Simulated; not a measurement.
**zincblende-structured CdTe**

**What was measured.** From “Electronic structure, structural and optical properties of thermally evaporated CdTe thin films”, 2006, arxiv:cond-mat/0608141, for a bulk crystal of CdTe: lattice constant a 6.482 Å.

From “Photoluminescence characteristics of Cd1-xMnxTe single crystals grown by the vertical Bridgman method”, 2012, pmc:3275455, for a bulk crystal of CdTe at 0 K: band gap 1.592 eV (an exciton energy, a little under the gap).

Computed with an electronic-structure code (plane waves, PAW, 420 eV cutoff): PBE, scalar-relativistic, no spin polarisation, Γ-centred 10×10×10 mesh, 0.05 eV Gaussian smearing; PAW files: the program's generated set soft_2.

```xyz
2
Lattice="0.0000 3.3091 3.3091 3.3091 0.0000 3.3091 3.3091 3.3091 0.0000" Properties=species:S:1:pos:R:3 pbc="T T T"
Cd    0.0000    0.0000    0.0000
Te    1.6545    1.6545    1.6545
```

The compound is reported in the structure type of the start.

The geometry was relaxed with PBE and stays fixed; the gap of the first row includes a band path, the others are on their meshes. A negative pressure means that the level wants a smaller cell.

```json
{"level": "PBE", "k-mesh": "10×10×10", "gap (eV)": "0.59", "P (GPa)": "0.0", "rough cost (core-min)": "–"}
```

Problem. What do the gap and the pressure become under PBE with spin–orbit coupling (10×10×10)?

Solution. Gap 0.32 eV, pressure 0.0 GPa; cost about 50 core-seconds.

Problem. And under r²SCAN (10×10×10, 500 eV): gap, pressure?

Solution. Gap 1.08 eV, pressure -1.0 GPa; cost about 21 core-seconds.

Problem. And under HSE06 (4×4×4): gap, pressure?

Solution. Gap 1.44 eV, pressure -0.8 GPa; cost about 27 core-seconds.

Problem. What do the gap and the pressure become under PBEsol (10×10×10)?

Solution. Gap 0.48 eV, pressure -2.1 GPa; cost of the order of 10 core-seconds.

Problem. Give the gap and the pressure for LDA (10×10×10).

Solution. Gap 0.33 eV, pressure -3.5 GPa; cost roughly 9 core-seconds.

**Reading the ladder.**

To first order a pressure P at this geometry moves the equilibrium volume by ΔV/V ≈ P/B0, with B0 = 35 GPa from PBE's equation of state: r²SCAN −1.04/35.1 = −3.0 %, about 35.2 Å³/atom; PBEsol −2.12/35.1 = −6.0 %, about 34.0 Å³/atom; LDA −3.54/35.1 = −10.1 %, about 32.6 Å³/atom; HSE06 −0.77/35.1 = −2.2 %, about 35.4 Å³/atom (from 36.23). These are estimates, not relaxations, and those over 6 % overshoot where the cell shrinks, since it stiffens.

The pressures rise from LDA over PBEsol to PBE. The gradient terms favour an uneven density and so weaken the binding; PBEsol's are smaller than PBE's, and LDA has none.

Spin–orbit coupling narrows the gap on the mesh by 0.27 eV: it mixes and splits the levels near the band edges, and the outer parts move into the gap.

HSE06 widens the gap from 0.59 to 1.44 eV (meshes differ): its quarter of short-range exact exchange removes part of the self-interaction that holds occupied states too high in PBE.

**Against experiment.** A measured lattice constant a of CdTe is 6.482 Å (quoted in “Electronic structure, structural and optical properties of thermally evaporated CdTe thin films”, 2006, arxiv:cond-mat/0608141); the calculated 6.618 Å misses it by +2.1 %. 2 values of this kind are on record (6.482 to 6.486 Å); this one was drawn at random. The calculation is for a static lattice, without zero-point motion or thermal expansion. Against the measured gap of CdTe, 1.592 eV (an exciton energy, a little under the gap; 0 K; “Photoluminescence characteristics of Cd1-xMnxTe single crystals grown by the vertical Bridgman method”, 2012, pmc:3275455), the calculated 0.59 eV is off by -1.01 eV. So large a miss can be the level of theory's own, or it may mean another phase, state or a wrong row. Kohn–Sham gaps of semilocal functionals mostly fall below measured ones. Spin–orbit coupling is left out here. Temperature and excitons aren't in the calculation.

Semilocal functionals underestimate band gaps, commonly by a third or more.

The hybrid's mesh is coarser. The hybrid's pressure is less tightly converged. Pressures are a third of the stress tensor's trace; costs are rough, on shared cores (Arm Neoverse V2).
